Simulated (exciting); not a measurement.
Runs of exciting sodium on MnAu. Symmetry: Pm-3m, No. 221, cubic system. Conventional cell: a = 3.208 Å, b = 3.208 Å, c = 3.208 Å, α = 90.00°, β = 90.00°, γ = 90.00°. Au (site symmetry m-3m) has 8 Mn at 2.78 Å as nearest neighbours. Around Mn (site symmetry m-3m) lie 8 Au at 2.78 Å. The cell comes from a database or a generator and needn't be the stable form of this composition.

| task | level | cell | k mesh | smearing | outputlevel | rgkmax | other keys | gap on the mesh (eV) | moment (μB) |
| --- | --- | --- | --- | --- | --- | --- | --- | --- | --- |
| band structure | PBEsol (libxc) | volume scaled by 0.8 | 7 × 7 × 7 | fermi-dirac 0.01 eV | normal | 8 | fracinr = 0.05 | none | (a) |
| single point | PBE | as given | 8 × 8 × 8 | gaussian 0.02 eV | high | 9 | - | none | 4.04 |
| single point | PBEsol | as given | 8 × 8 × 8 | fermi-dirac 0.05 eV | - | 9 | - | none | 4.06 |
| single point | RPBE | as given | 8 × 8 × 8 | gaussian 0.05 eV | normal | 9 | - | none | 4.11 |

Alike in all rows: potentials or basis all-electron LAPW+lo, shipped species files, valence relativity iora*; spin collinear, ferromagnetic start.

Question: Fill in the values left out.

Answer: (a) 3.78.

Caveats: the basis of Au and Ba changes in steps between geometries, so energy differences can be off by several meV (some runs); the free energy is that total less TS from the occupations (some runs); the tetrahedron DOS on this energy grid can lose part of the weight of narrow d or f bands (some runs); spin-orbit coupling is left out, which moves the levels of the heavy elements (some runs).

A k mesh can miss the band edges, and the runs leave out spin-orbit coupling on Au.

A gap of «none» marks a metal or a gap under the smearing width.

Timing: 4 timed runs behind this (inputs of 2 atoms) took 2.6 to 7.2 min of wall time each, on one thread of various Arm Neoverse and Intel Xeon processors. For example: RPBE single point, 4.3 min; PBEsol single point, 6.5 min; PBE single point, 7.2 min. Launch command: `OMP_NUM_THREADS=1 exciting_smp`. The times give a sense of scale, and aren't a controlled comparison. The hosts were shared with other jobs, which can slow a run.
